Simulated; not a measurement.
# TiSi2: competing structures

The calculation used DFT PBE, scalar-relativistic, plane waves, PAW. Settings: cutoff 420 eV, Γ-centred meshes no coarser than 0.19 Å⁻¹ for metals and 0.3 Å⁻¹ for insulators (2π included), Gaussian smearing.

These are static lattice energies at zero pressure. Only the structures computed here compete, so a lower one can exist. For metals, differences of a few meV/atom aren't resolved. No run is spin-polarised.

```csv
#,started from,space group,atoms,V (Å³/atom),ΔE (meV/atom),gap on mesh (eV)
1,database cell,Cmcm (No. 63),6,14.3,0,0.00
2,database cell,Fddd (No. 70),6,14.2,7,0.00
3,database cell,Immm (No. 71),3,14.2,174,0.00
4,"sites of a reported NbAs2 cell, changed",C2/m (No. 12),6,14.8,261,0.00
5,cubic Laves (C15) type,Fd-3m (No. 227),6,13.8,437,0.00
6,ThSi2 type,I4_1/amd (No. 141),6,15.7,457,0.00
```

The lowest structure: Space group Cmcm (No. 63), orthorhombic, a = 3.548 Å, b = 13.561 Å, c = 3.579 Å. Around Ti lie 10 Si at 2.59–2.83 Å; around Si on Wyckoff site c (2 atoms of the primitive cell) lie 2 Si at 2.40 Å, 4 Ti at 2.59 Å, 2 Ti at 2.83 Å and 4 Si at 3.14–3.15 Å; Si on Wyckoff site c (2 atoms of the primitive cell) has 4 Si at 2.52 Å and 4 Ti at 2.67–2.68 Å. Its energy against the elements is -0.56 eV/atom. The zero of energy is the lowest elemental structures computed at the same level; no fitted shifts are applied.

```cif
data_structure
_symmetry_space_group_name_H-M 'Cmcm'
_symmetry_Int_Tables_number 63
_cell_length_a 3.5476
_cell_length_b 13.5607
_cell_length_c 3.5792
_cell_angle_alpha 90.000
_cell_angle_beta 90.000
_cell_angle_gamma 90.000
_cell_volume 172.19
loop_
_atom_site_label
_atom_site_type_symbol
_atom_site_symmetry_multiplicity
_atom_site_Wyckoff_symbol
_atom_site_fract_x
_atom_site_fract_y
_atom_site_fract_z
_atom_site_occupancy
Ti1 Ti 4 c 0.50000 0.60318 0.75000 1
Si1 Si 4 c 0.50000 0.94085 0.75000 1
Si2 Si 4 c 0.00000 0.75017 0.75000 1
```

The second: Space group Fddd (No. 70), orthorhombic, a = 4.808 Å, b = 8.270 Å, c = 8.559 Å. Around Ti lie 4 Si at 2.56 Å, 6 Si at 2.76–2.79 Å and 4 Ti at 3.21 Å; Si is coordinated by 2 Si at 2.53 Å, 2 Ti at 2.56 Å, 3 Si at 2.70–2.80 Å, 3 Ti at 2.76–2.79 Å and 4 Si at 3.21 Å.

Run times: 12 of the runs behind this (inputs of 2 to 6 atoms) took 1.4 s to 4.2 min of wall time each (median 50 s), on 1 to 4 threads of various AMD EPYC, Arm Neoverse and Intel Xeon processors (where recorded). Launch command of the longest: `dft run input.yaml --threads 1 --pin off --max-ram 2560MiB --backend cpu --events-out ev --progress --plain --runs-dir out`. Some hosts were shared, so the times are rough. The program was a development build.
